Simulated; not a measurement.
**Y2SeO2: properties at the relaxed cell**

One table from this session's results is given with a row withheld; the runs are named, their logs left out.

Program: an electronic-structure code. Level of theory: DFT PBE, scalar-relativistic, plane waves, PAW. These are calculated values, not measurements.

## The system as given

The structure is trigonal, space group P-3m1 (No. 164). The conventional cell has a = 3.845 Å, b = 3.845 Å, c = 6.835 Å, α = 90.00°, β = 90.00°, γ = 120.00°. Around Y (site symmetry 3m) lie 4 O at 2.29 Å and 3 Se at 2.98 Å. Se (site symmetry -3m) has 6 Y at 2.98 Å as nearest neighbours. O (site symmetry 3m) is surrounded by 4 Y at 2.29 Å.

As a file:

```cif
data_structure
_symmetry_space_group_name_H-M 'P-3m1'
_symmetry_Int_Tables_number 164
_cell_length_a 3.8453
_cell_length_b 3.8453
_cell_length_c 6.8349
_cell_angle_alpha 90.000
_cell_angle_beta 90.000
_cell_angle_gamma 120.000
_cell_volume 87.52
loop_
_atom_site_label
_atom_site_type_symbol
_atom_site_symmetry_multiplicity
_atom_site_Wyckoff_symbol
_atom_site_fract_x
_atom_site_fract_y
_atom_site_fract_z
_atom_site_occupancy
Y1 Y 2 d 0.33333 0.66667 0.29133 1
Se1 Se 1 a 0.00000 0.00000 0.00000 1
O1 O 2 d 0.33333 0.66667 0.62577 1
```

It goes back to an entry of the Materials Project, which need not be the stable form.

It is the result of an earlier relaxation at this level (volume 17.50 Å³/atom; gap on the mesh: 2.15 eV).

The first run:

input.yaml reads:

```yaml
crystal:
  lattice:
    - [3.8453124039, 0.0, 0.0]
    - [-1.9226562019, 3.3301382272, 0.0]
    - [0.0, 0.0, 6.8348685847]
  atoms:
    - { symbol: "Y", position: [0.3333333333, 0.6666666667, 0.2913254393] }
    - { symbol: "Y", position: [0.6666666667, 0.3333333333, 0.7086745607] }
    - { symbol: Se, position: [0.0, 0.0, 0.0] }
    - { symbol: O, position: [0.3333333333, 0.6666666667, 0.6257746135] }
    - { symbol: O, position: [0.6666666667, 0.3333333333, 0.3742253865] }
basis:
  ecutwfc: 500
kpoints:
  mp_grid: { grid: [9, 9, 4] }
  band_path:
    path:
      - [[0.0, 0.0, 0.0], [0.5, 0.0, 0.0], [0.33333333, 0.33333333, 0.0], [0.0, 0.0, 0.0], [0.0, 0.0, 0.5], [0.5, 0.0, 0.5], [0.33333333, 0.33333333, 0.5], [0.0, 0.0, 0.5]]
      - [[0.5, 0.0, 0.5], [0.5, 0.0, 0.0]]
      - [[0.33333333, 0.33333333, 0.5], [0.33333333, 0.33333333, 0.0]]
    npoints: 14
hamiltonian:
  xc: r2scan
scf:
  occupations: { method: gaussian, width: 0.02 }
output:
  forces: true
  stress: true
  eigenvalues: true
  populations: true
  dos: { projected: true, de: 0.02, nscf_kmesh: { grid: [14, 14, 6] } }
  bader: true
```

Steps of the session up to this table: The same geometry with r2SCAN; Seeking the band edges over the whole zone (r2SCAN); Eigenvalues a small step from each edge (r2SCAN); The same geometry with PBE with spin-orbit coupling; Band edges anywhere in the zone (PBE with spin-orbit coupling); Levels beside the edges (PBE with spin-orbit coupling); Level of theory: LDA.

One of the session's tables, all rows but one given; the rest of the session is left out.

```
                       level  gap (eV)  pressure (GPa)
                         PBE      2.15             0.0
                      r2SCAN         ?               ?
PBE with spin-orbit coupling      2.02             0.0
                         LDA      1.96            -7.5
```

Estimate the missing values for r2SCAN.

**Answer.** gap (eV): 2.55; pressure (GPa): -1.4. In the column «gap (eV)» it is the highest.

All at the geometry relaxed with the first.

Timing: 8 of the runs behind this (inputs of 5 atoms) needed 13 s to 2.2 min of wall time each (median 53 s), on one thread (processor not recorded). Of these: PBE cell relaxation, 44 s; LDA single point, 45 s; r2SCAN single point, 65 s; PBE single point with spin-orbit coupling, 1.9 min. This isn't a like-for-like benchmark. The program was a development build.
